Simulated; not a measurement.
GaAs: O on an As site

Level of theory: PBE, no spin polarisation, scalar-relativistic; plane waves to 420 eV (PAW set soft_2), k-mesh 3×3×3.

The relaxed host crystal (Kohn–Sham gap 0.16 eV on this mesh):

```
Ga As
1.0
     0.00000    2.87299    2.87299
     2.87299    0.00000    2.87299
     2.87299    2.87299    0.00000
Ga As
1 1
Cartesian
  0.0000 0.0000 0.0000
  1.4365 1.4365 1.4365
```

Supercell of 32 atoms, rows of the matrix [[1,1,-3],[1,1,1],[1,-3,1]] times the cell vectors; O on an As site at (0.250, 0.250, 0.250) in fractions of the cell above. Atoms are relaxed at the host's cell.

How does the lattice relax around the defect?

Distances from the O atom (Å), by shell of the perfect crystal:

```
shell  perfect crystal  relaxed, charge 0
 4 Ga             2.49               2.20
```

```json
{"charge": "0", "gap of the cell on the mesh (eV)": "0.00"}
```

The host's gap is narrow at this level, and the cell is left with a partly filled band, so the electrons or holes that the defect brings lie in a band of the host and aren't shown to be bound to it.

No formation energy is given, since the neutral cell holds a carrier in a band.

Relaxed cell at charge 0:

```
GaAs O_As charge 0
1.0
    -5.7460   -5.7460    5.7460
     5.7460    5.7460    5.7460
    -5.7460    5.7460   -5.7460
Ga O As
16 1 15
Direct
  0.2213 0.4713 0.2213
  0.5019 0.4976 0.0000
  0.2476 0.7519 0.0000
  0.7524 0.5043 0.7524
  0.4981 0.7481 0.7457
  0.2543 0.0024 0.7524
  0.0000 0.4976 0.5019
  0.7457 0.7481 0.4981
  0.4981 0.9957 0.4981
  0.2476 0.2500 0.5019
  0.0000 0.7519 0.2476
  0.7524 0.0024 0.2543
  0.5019 0.2500 0.2476
  0.0000 0.0287 0.0000
  0.7787 0.2500 0.0000
  0.0000 0.2500 0.7787
  0.0000 0.2500 0.0000
  0.2466 0.2500 0.7551
  0.0000 0.4966 0.7551
  0.5000 0.2500 0.5000
  0.2449 0.4949 0.4915
  0.0000 0.7500 0.5000
  0.7551 0.2500 0.2466
  0.4915 0.4949 0.2449
  0.2449 0.7415 0.2449
  0.0000 0.0051 0.2466
  0.7551 0.4966 0.0000
  0.5000 0.7500 0.0000
  0.2466 0.0051 0.0000
  0.7534 0.7585 0.7534
  0.5085 0.0034 0.7534
  0.7534 0.0034 0.5085
```

Caveats: the run had no spin, so the odd electron couldn't take a moment, and a state with one unpaired electron may lie lower; small supercell, so energies and levels can be off by tenths of an eV; the atoms kept the symmetry of the start, so a distorted state could lie lower; O is far smaller than the atom it replaces and is held at the site's centre by symmetry, which is probably a saddle, so distances and energy may not be the defect's.

Wall-clock times, where recorded: PBE cell relaxation (2 atoms), 1.6 s; PBE single point (32 atoms), 13 s; PBE relaxation (32 atoms), 86 s. They ran on 8 threads of Arm Neoverse V2. Launch command: `dft run input.yaml --threads 8 --pin off --max-ram 16384MiB --backend cpu --events-out ev --progress --plain --runs-dir out`. This isn't a like-for-like benchmark. The machines were shared, so the times are rough. The program was a development build.
